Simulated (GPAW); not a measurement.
Runs of GPAW 26.7.0 on ZnO (zincite). It takes space group P6_3mc (No. 186, hexagonal). The conventional cell has a = 3.249 Å, b = 3.249 Å, c = 5.206 Å, α = 90.00°, β = 90.00°, γ = 120.00°. Zn (site symmetry 3m) has 4 O at 1.97 to 1.98 Å as nearest neighbours. O (site symmetry 3m) is surrounded by 4 Zn at 1.97 to 1.98 Å. 

| task | level | potentials or basis | cell | k mesh | cutoff (eV) | smearing | band path | band points | optimizer | fmax | max steps | gap on the mesh (eV) | pressure (GPa) | relaxed volume (Å³/atom) | largest force (eV/Å) |
| --- | --- | --- | --- | --- | --- | --- | --- | --- | --- | --- | --- | --- | --- | --- | --- |
| band structure | BEEF-vdW | GPAW PAW data sets (gpaw-data 1.2.1), pw | as given | 6 × 6 × 3 | 800 | fermi-dirac 0.05 eV | GMKGALHA,LM,KH | 100 | - | - | - | 1.07 | - | - | 0.09 |
| relaxation of cell and atoms | RPBE | the program's PAW data sets (release 1.2.1) made for this functional, pw | relaxed | 6 × 6 × 3 | 800 | fermi-dirac 0.05 eV | - | - | LBFGS | 0.05 eV/Å | 40 | 0.79 | 0.0 | (b) | 0.04 |
| relaxation of cell and atoms | MS2 | GPAW PAW data sets (gpaw-data 1.2.1), pw | relaxed | 6 × 6 × 3 | 800 | fermi-dirac 0.05 eV | - | - | BFGS | 0.05 eV/Å | 40 | 0.73 | 0.0 | 11.90 | - |
| Born charges | PBE | GPAW PAW data sets (gpaw-data 1.2.1), pw | atoms relaxed | 6 × 6 × 3 | 680 | fermi-dirac 0.01 eV | - | - | - | - | - | 0.79 | 4.0 | - | - |
| relaxation of cell and atoms | RPBE+D4 | the program's PAW data sets (release 1.2.1) made for this functional, pw | relaxed | 6 × 6 × 3 | 800 | fermi-dirac 0.05 eV | - | - | FIRE | 0.05 eV/Å | 60 | 0.86 | 0.1 | 12.15 | 0.04 |
| band structure | TASK | GPAW PAW data sets (gpaw-data 1.2.1), pw | as given | 6 × 6 × 3 | 800 | fermi-dirac 0.05 eV | GMKGALHA,LM,KH | 60 | - | - | - | 2.06 | 7.7 | - | 0.09 |
| band structure | optPBE-vdW | GPAW PAW data sets (gpaw-data 1.2.1), pw | as given | 6 × 6 × 3 | 800 | fermi-dirac 0.05 eV | GMKGALHA,LM,KH | 80 | - | - | - | 0.99 | - | - | (a) |
| single point | PBE | GPAW PAW data sets (gpaw-data 1.2.1), pw | as given | 9 × 9 × 5 | 800 | fermi-dirac 0.05 eV | - | - | - | - | - | 0.80 | (c) | - | (d) |

Alike in all rows: no spin polarisation.

Fill in the values left out.

(a) 0.08; (b) 12.85; (c) 5.1; (d) 0.07.

Caveats: an odd mesh through Γ misses points on the zone boundary, where band edges often lie (some runs); the PAW data sets were made with another functional, which shifts forces and pressure a little (some runs); the real-space grid changes only in steps as the cell moves (some runs); the cell is more than 3 GPa from zero pressure, which shifts response properties (some runs); the cutoff is short for stress and forces, so pressures can be off by a GPa or more (some runs); the LO-TO splitting is left out (some runs).

Not every run made on this cell is shown here.

Timing: 8 timed runs behind this (inputs of 4 atoms) needed 79 s to 7 min of wall time each (median 2.5 min), on one thread of various Arm Neoverse and Intel Xeon processors. Of these: RPBE cell relaxation, 79 s; PBE single point, 98 s; optPBE-vdW band structure, 1.8 min; BEEF-vdW band structure, 2.7 min; RPBE+D4 cell relaxation, 3.9 min; MS2 cell relaxation, 5.5 min. This isn't a like-for-like benchmark. The hosts were shared with other jobs.
